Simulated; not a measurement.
A 6-atom cell of CsBH4 (F-43m) from a materials database, relaxed with r2SCAN. Space group F-43m (No. 216), cubic; a = 7.335 Å in the conventional setting, 16.44 Å³ an atom. Cs has 12 H at 3.12 Å and 6 B at 3.67 Å; B has 4 H at 1.23 Å and 6 Cs at 3.67 Å; H has 1 B at 1.23 Å and 3 Cs at 3.12 Å.

3 runs of the program on this cell differ in the functional (and in the settings that go with it). Levels are in eV from each run's valence top; v1 is the last filled band, c1 the first empty one.

Run A, mean stress +0.7 GPa (compression positive):
```
point     v2     v1    c1    c2
    Γ  -0.03  -0.03  6.11  7.03
    X   0.00   0.00  5.70  8.30
    U  -0.12  -0.12  6.35  8.03
```

Run B, mean stress -1.0 GPa (compression positive):
```
point     v2     v1    c1    c2
    Γ  -0.03  -0.03  5.67  6.69
    X   0.00   0.00  5.30  7.89
    U  -0.13  -0.13  5.96  7.65
```

Run C, mean stress -0.1 GPa (compression positive):
```
point     v2     v1    c1    c2
    Γ  -0.04  -0.04  7.33  8.28
    X   0.00   0.00  6.80  9.75
    U  -0.13  -0.12  7.47  9.27
```

Q: Match the runs to LDA, PBE, r2SCANh.

A: A is PBE, B is LDA, C is r2SCANh. In order of the gap: LDA 5.30, PBE 5.70, r2SCANh 6.80 eV.

(Simulation; spin polarisation is off.)

Spin-orbit coupling is left out.

The program warns that its thresholds are loose for a hybrid's stress.

The meshes of the hybrids are coarse, so their gaps aren't converged to the digits shown.

Wall time of the runs with 6 atoms in the input: LDA single point, 1.2 s; PBE band structure, 2.2 s; PBE relaxation, 3 s; r2SCAN relaxation, 7.7 s; r2SCANh single point, 39 s. They ran on 4 threads of Arm Neoverse V1. The times give a sense of scale, and aren't a controlled comparison. The hosts were shared, and the program was a development build.
